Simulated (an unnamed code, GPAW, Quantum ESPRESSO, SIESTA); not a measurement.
## One calculation of TiRh, 6 ways

```
CELL_PARAMETERS angstrom
2.98800 0.00000 0.00000
0.00000 2.98800 0.00000
0.00000 0.00000 3.35000
ATOMIC_POSITIONS crystal
Rh 0.00000 0.00000 0.00000
Ti 0.50000 0.50000 0.50000
```

Alike in all runs: task band structure; functional PBEsol; k mesh 9 × 9 × 8; occupations fermi-dirac, width 0.05 eV; no spin polarisation; no spin-orbit coupling. Pressure is positive in compression and, in plane waves, holds the error of the finite cutoff, which the unnamed code's Pulay term estimates and takes out.

| program and potentials | plane-wave cutoff (eV) | notes | pressure (GPa) |
| --- | --- | --- | --- |
| Quantum ESPRESSO, PseudoDojo 0.4.1 SR PBEsol standard | 1197 | 14.5 valence electrons an atom on average | -6.56 |
| SIESTA, files PseudoDojo sr-pbesol-0.4.1-standard, DZP (energy shift 0.003 Ry; two zetas on semicore shells) | - | atomic basis; 14.5 valence electrons an atom on average | -5.83 |
| GPAW, PAW data sets generated for this functional | 600 | 13.5 valence electrons an atom on average | -5.90 |
| Quantum ESPRESSO, GBRV 1.5 PBEsol | 612 | 13.5 valence electrons an atom on average | -6.69 |
| unnamed code, all-electron LAPW, scalar-relativistic | - | - | ? |
| unnamed code, PAW datasets made for the crystal | 300 | 6.5 valence electrons an atom on average | -6.72 |

Problem. Estimate from the other rows what the run with the unnamed code, all-electron LAPW, scalar-relativistic gave.

Solution. Pressure -6.73 GPa. The other rows, which needn't bracket it: pressure -6.72 to -5.83.

Wall times with 2 atoms in the input: PBEsol band structure in the unnamed code (2 runs), 25 to 42 s each on one thread. They ran on various Arm Neoverse and Intel Xeon processors. Each time covers all that its run computed. The hosts were shared with other jobs. The unnamed code was a development build. Quantum ESPRESSO was version 7.5.
